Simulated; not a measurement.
**Ta2C: the effect of functional**

Crystal: Ta2C.

```
Ta C
1.0
     3.04250    0.00000    0.00000
    -1.52125    2.63488    0.00000
     0.00000    0.00000    4.84542
Ta C
2 1
Direct
  0.66667 0.33333 0.74799
  0.33333 0.66667 0.25201
  0.00000 0.00000 0.00000
```

The cell isn't the ideal one: volume scaled by 0.94.

Alike in all runs:

| Quantity | Value |
| --- | --- |
| Program | unnamed code |
| Task | single point |
| Potentials or basis | all-electron LAPW, scalar-relativistic |
| Cutoff | 331 eV (chosen from the basis error) |
| Basis error allowed | 0.002 eV/atom |
| k mesh | 10 × 10 × 6 |
| Occupations | fermi-dirac, width 0.05 eV |
| Spin | no spin polarisation |

Question: One run gave: pressure 10.3 GPa; largest force 0.45 eV/Å. Which functional did it use?
A. LDA
B. r2SCAN
C. PBEsol

Answer: A.

```tsv
functional	pressure (GPa)	largest force (eV/Å)
LDA	10.3	0.45
PBEsol	16.2	0.59
r2SCAN	21.3	0.83
```

Time and hardware: 3 timed runs behind this (inputs of 3 atoms) needed 27 to 34 s of wall time each, on 2 threads of Arm Neoverse V1 or Arm Neoverse V2. The hosts were shared with other jobs. The program was a development build.
